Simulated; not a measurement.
Theory: DFT PBE, scalar-relativistic, plane waves, PAW. All cells share a 420 eV cutoff and Γ-centred k meshes spaced at most 0.3 Å⁻¹ (0.19 for metals, 2π included).

These are static lattice energies at zero pressure. The comparison covers the computed candidates alone. The k mesh leaves about 4 meV/atom of noise in metals. No dispersion correction is applied, so the spacing between layers, chains or molecules is poorly fixed, and with it the volume and density (HfS2 P-3m1). Spin–orbit coupling is left out. No run is spin-polarised.

5 distinct structures were compared, and only named types are asked about.

(1) Which is lower for HfS₂, the rutile or the cadmium iodide structure, and by how much?

(2) Which is lower for HfS₂, the cadmium iodide or the CaCl2 structure, and by how much?

## Answers

(1) The cadmium iodide structure, by 122 meV/atom. It takes 26.4 Å³/atom against 22.9.

(2) The cadmium iodide structure, by 118 meV/atom. It takes 26.4 Å³/atom against 22.5.

Time and hardware: 7 of the runs behind this (PBE cell relaxation; inputs of 2 to 32 atoms) took 7.5 s to 1.8 min of wall time each (median 67 s), on 1 to 8 threads of Intel Xeon 6975P-C (Granite Rapids) or Intel Xeon at 2.7 GHz (where recorded). Some hosts were shared, and the program was a development build.
